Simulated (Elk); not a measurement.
Polar Kerr spectrum of AlFe (Pm-3m)

```
Al Fe
1.0
     2.91000    0.00000    0.00000
     0.00000    2.91000    0.00000
     0.00000    0.00000    2.91000
Al Fe
1 1
Cartesian
  0.0000 0.0000 0.0000
  1.4550 1.4550 1.4550
```

The geometry is a structure as deposited in COD, held fixed and not relaxed.

Settings: PBE, 10×10×10 k mesh, Fermi–Dirac smearing of 0.1 eV. Elk is version 11.2.3 with local patches, all-electron APW+lo. Site moments are integrated in spheres about the atoms. Seed fields start moments on Fe2↑.

Spin–orbit coupling is on, with moments along z. The ground state is converged again, to looser thresholds, on a 15×15×15 mesh, where the moments are read and the optical conductivity of independent particles is summed with a Lorentzian width of 0.3 eV and a Drude term of the same width. θ + iε = −σxy/(σxx √(1 + 4πiσxx/ω)) for light along z, polarised along x, and the spin magnetisation along +z, which has the majority spins' angular momentum along −z.

| ħω (eV) | rotation θ (°) | ellipticity ε (°) | Re σxx (10¹⁵ s⁻¹) | ω Im σxy (10³⁰ s⁻²) |
| --- | --- | --- | --- | --- |
| 0.40 | -0.003 | +0.041 | 5.16 | +0.011 |
| 0.60 | -0.015 | +0.078 | 3.62 | +0.022 |
| 0.80 | -0.062 | +0.110 | 3.05 | +0.036 |
| 1.00 | -0.119 | +0.100 | 2.97 | +0.045 |
| 1.20 | -0.158 | +0.061 | 3.11 | +0.059 |
| 1.40 | -0.156 | +0.021 | 3.27 | +0.067 |
| 1.60 | -0.161 | +0.012 | 3.40 | +0.076 |
| 1.80 | -0.174 | -0.022 | 3.54 | +0.103 |
| 2.00 | -0.165 | -0.052 | 3.61 | +0.121 |
| 2.20 | -0.150 | -0.079 | 3.63 | +0.131 |
| 2.39 | -0.127 | -0.094 | 3.64 | +0.130 |
| 2.59 | -0.107 | -0.099 | 3.51 | +0.118 |
| 2.79 | -0.102 | -0.097 | 3.35 | +0.110 |
| 2.99 | -0.101 | -0.124 | 3.22 | +0.120 |
| 3.19 | -0.069 | -0.162 | 3.04 | +0.116 |
| 3.39 | +0.016 | -0.152 | 2.87 | +0.075 |
| 3.59 | +0.020 | -0.097 | 2.83 | +0.056 |
| 3.79 | +0.052 | -0.086 | 2.87 | +0.054 |
| 3.99 | +0.033 | -0.012 | 2.97 | +0.008 |
| 4.19 | -0.011 | -0.026 | 3.28 | +0.031 |
| 4.39 | -0.001 | -0.037 | 3.90 | +0.061 |
| 4.59 | +0.004 | -0.025 | 4.95 | +0.058 |
| 4.79 | -0.001 | -0.017 | 6.25 | +0.051 |
| 4.99 | -0.008 | -0.008 | 6.85 | +0.034 |
| 5.19 | -0.024 | -0.010 | 6.63 | +0.065 |
| 5.39 | -0.028 | -0.021 | 6.32 | +0.096 |
| 5.59 | -0.025 | -0.032 | 6.39 | +0.119 |
| 5.79 | -0.013 | -0.041 | 6.89 | +0.139 |
| 5.99 | +0.008 | -0.038 | 7.62 | +0.097 |
| 6.19 | +0.021 | -0.018 | 8.07 | -0.014 |
| 6.39 | +0.020 | +0.001 | 8.12 | -0.077 |
| 6.59 | +0.015 | +0.020 | 7.91 | -0.100 |
| 6.78 | -0.004 | +0.030 | 7.55 | -0.032 |
| 6.98 | -0.020 | +0.031 | 7.36 | +0.047 |

Q: What spin and orbital moments go with this spectrum?

A: Site moments (μB): Al1 -0.03, Fe2 0.78. Cell moment 0.73 μB. Orbital moments in the spheres (μB, signed like the spin moments): Al1 0.000, Fe2 +0.045.

Elk makes no search for lower states. An unnamed-code run of the same cell ends with similar spin moments, but no second code checked the orbital moments or the optical spectrum, which moves with the basis, the empty states and the mesh. These are results for the start and cell typed. The real compound can order otherwise, in a larger cell, or not at all, since semilocal functionals at zero temperature often overstate magnetism.

Time and hardware: the Elk run behind this (2 atoms in its input) needed 8.4 min (wall time) on 2 threads of Arm Neoverse V1. Launch command: `OMP_NUM_THREADS=2 elk`. The host was shared with other jobs, which can slow a run.
